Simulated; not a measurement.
# LaMgNi₄

The computed numbers are results of r²SCAN, scalar-relativistic (collinear spin) in a plane-wave PAW code at 500 eV, 8×8×8 k-mesh, Gaussian smearing of 0.05 eV. The datasets are the program's generated set soft_2.

```
CELL_PARAMETERS angstrom
0.00000 3.54020 3.54020
3.54020 0.00000 3.54020
3.54020 3.54020 0.00000
ATOMIC_POSITIONS crystal
La 0.00000 0.00000 0.00000
Mg 0.75000 0.75000 0.75000
Ni 0.37696 0.86911 0.37696
Ni 0.37696 0.37696 0.37696
Ni 0.37696 0.37696 0.86911
Ni 0.86911 0.37696 0.37696
```

The chain of runs began from a structure of the Materials Project database, expanded in volume; all values here are this work's own. Such entries can be computed or ordered models and not known phases.

The geometry is fixed. Moments are started on Ni in several ways. Signs follow the order of those atoms.

The starts:
- ferromagnetic
- no spin polarisation
- ferrimagnetic in the cell, signs +++-
- small parallel moments

(1) Which start ends lowest, and how far above it lies the solution without spin polarisation?

Answer:

(1) Lowest, alike within 0.5 meV/atom: ferromagnetic; ferrimagnetic in the cell, signs +++- (which ended parallel); small parallel moments. Without spin polarisation the energy is 4.8 meV/atom higher.

| start | largest typed moment (μB) | ΔE (meV/atom) | gap on the mesh (eV) | P (GPa) | final spin moments (μB) |
| --- | --- | --- | --- | --- | --- |
| ferromagnetic | 0.26 | 0.0 | metal | 0.0 | Ni 0.23 |
| no spin polarisation | 0.00 | 4.8 | metal | -0.3 | none |
| ferrimagnetic in the cell, signs +++- | 0.80 | 0.0 | metal | 0.0 | Ni 0.23 |
| small parallel moments | 0.50 | 0.0 | metal | 0.0 | Ni 0.23 |

1 further start is left out (unconverged or without a whole record).

These starts lost their opposed signs and ended with parallel moments: ferrimagnetic in the cell, signs +++-.

Only orders that fit these small cells were tried, so the real crystal's order may be another.

No spin–orbit coupling, a notable omission for heavy elements. So small a moment in a metal hangs on mesh and smearing, and semilocal functionals can overstate it, so the real crystal may have none. Site moments are of spin, integrated over atomic spheres.

Cost: 5 of the runs behind this (inputs of 6 atoms) needed 8.9 to 61 s of wall time each (median 44 s), on 4 threads of Intel Xeon Platinum 8488C (Sapphire Rapids). Of these: r2SCAN single point (3 runs), 8.9 to 49 s each; r2SCAN relaxation, 44 s. Launch command: `dft run input.yaml --threads 4 --pin off --max-ram 7168MiB --backend cpu --events-out ev --progress --plain --runs-dir out`. The times give a sense of scale, and aren't a controlled comparison. The hosts were shared with other jobs. The program was a development build.
